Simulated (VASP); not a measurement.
Runs of VASP 6.6.1 on SnS. It takes space group Fm-3m (No. 225, cubic). Conventional cell: a = 5.800 Å, b = 5.800 Å, c = 5.800 Å, α = 90.00°, β = 90.00°, γ = 90.00°. Around Sn (site symmetry m-3m) lie 6 S at 2.90 Å. S (site symmetry m-3m) is surrounded by 6 Sn at 2.90 Å. Measurements of this composition are mostly on another form, of space group No. 62.

```tsv
task	level	spin	cell	k mesh	smearing	grid for exact exchange (PRECFOCK)	exchange at q = 0	atoms held fixed (from 0)	other keys	mesh quality	gap on the mesh (eV)	pressure (GPa)
single point	PBEsol0	off	as given	4 × 4 × 4	fermi-dirac 0.02 eV	Normal	truncated	-	-	coarse	1.08	-4.0
relaxation of the atoms	PBEsol+D4	SOC, no magnetisation	atoms relaxed from: atoms moved at random, drawn with an rms of 0.1 Å	6 × 6 × 6	gaussian 0.05 eV	-	-	[0]	-	not flagged	-	-3.4
atomic charges	vdW-DF2	off	as given	6 × 6 × 6	fermi-dirac 0.1 eV	-	-	-	k = 6 × 6 × 6; NBANDS = 22	not flagged	0.34	(b)
density of states	BLYP+D3(BJ)	off	volume scaled by 0.92	8 × 8 × 8	gaussian 0.01 eV	-	-	-	ALGO = All	not flagged	(a)	6.3
```

Alike in all rows: potentials or basis VASP PAW PBE potentials, release 64 (Sn_d, S); cutoff (eV) 520.

**Question.** Estimate the missing entries.

**Answer.** (a) 0.68; (b) 7.2.

Caveats: some runs use coarse meshes; the PAW data sets were made with another functional, which shifts forces and pressure a little; spin-orbit coupling is left out, which moves the levels of the heavy elements (some runs).

A k mesh can miss the band edges, and rows without SOC leave out spin-orbit coupling on Sn.

Timing: 4 timed runs behind this (inputs of 2 atoms) needed 24 s to 14 min of wall time each, on one MPI rank of Intel Xeon 6975P-C (Granite Rapids). Among them: PBEsol0 single point, 5.1 min; PBEsol+D4 relaxation with spin-orbit coupling, 14 min. Launch command of the longest: `mpirun -np 1 vasp_ncl > vasp.out`. Each time covers all that its run computed. The hosts were shared with other jobs.
